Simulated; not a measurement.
The system is TiH.

```
Ti H
1.0
     2.94749    0.00000    0.00000
     0.00000    2.94749    0.00000
     0.00000    0.00000    4.56814
Ti H
2 2
Cartesian
  0.0000 1.4737 0.0000
  1.4737 0.0000 2.2841
  0.0000 0.0000 3.4261
  0.0000 0.0000 1.1420
```

The cell comes from a database or a generator and needn't be the stable form of this composition.

- Program: an electronic-structure code
- Task: relaxation of cell and atoms
- Functional: PBE
- Dispersion: D3(BJ)-ATM
- Potentials or basis: built-in PAW
- Cutoff: 420 eV (not typed: the program's choice for these potentials)
- k mesh: 9 × 9 × 6
- Occupations: fermi-dirac, width 0.05 eV
- Spin: no spin polarisation

At the start: volume 9.92 Å³/atom.

Q: Where does the relaxation end?

A: It ends after 5 steps and the volume is 9.64 Å³/atom (-2.9 %); space group P4_2/mmc (No. 131, to 0.05 Å).

Step by step:
| step | energy change (eV) | largest force (eV/Å) | volume (Å³) |
| --- | --- | --- | --- |
| 1 | 0.0000 | 0.0000 | 39.69 |
| 2 | -0.0111 | 0.0000 | 37.92 |
| 3 | -0.0152 | 0.0000 | 38.58 |
| 4 | -0.0152 | 0.0000 | 38.55 |
| 5 | -0.0143 | 0.0000 | 38.55 |

Final structure:
```xyz
4
Lattice="2.9063 0.0000 0.0000 0.0000 2.9063 0.0000 0.0000 0.0000 4.5641" Properties=species:S:1:pos:R:3 pbc="T T T"
Ti    0.0000    1.4531    0.0000
Ti    1.4531    0.0000    2.2820
H     0.0000    0.0000    3.4230
H     0.0000    0.0000    1.1410
```

Caveat: the plane-wave basis is chosen anew once the cell has moved, so the energies of steps on either side of that aren't comparable; pairwise dispersion overbinds metals, which lowers pressure and volume.

Timing: the run behind this (4 atoms in its input) took 8.1 s of wall time on 2 threads of Arm Neoverse V2, with a peak memory of 0.33 GiB. The command was `dft run input.yaml --threads 2 --pin off --max-ram 5632MiB --backend cpu --events-out ev --progress --plain --runs-dir out`. The host was shared, so the time is rough. The program was a development build.
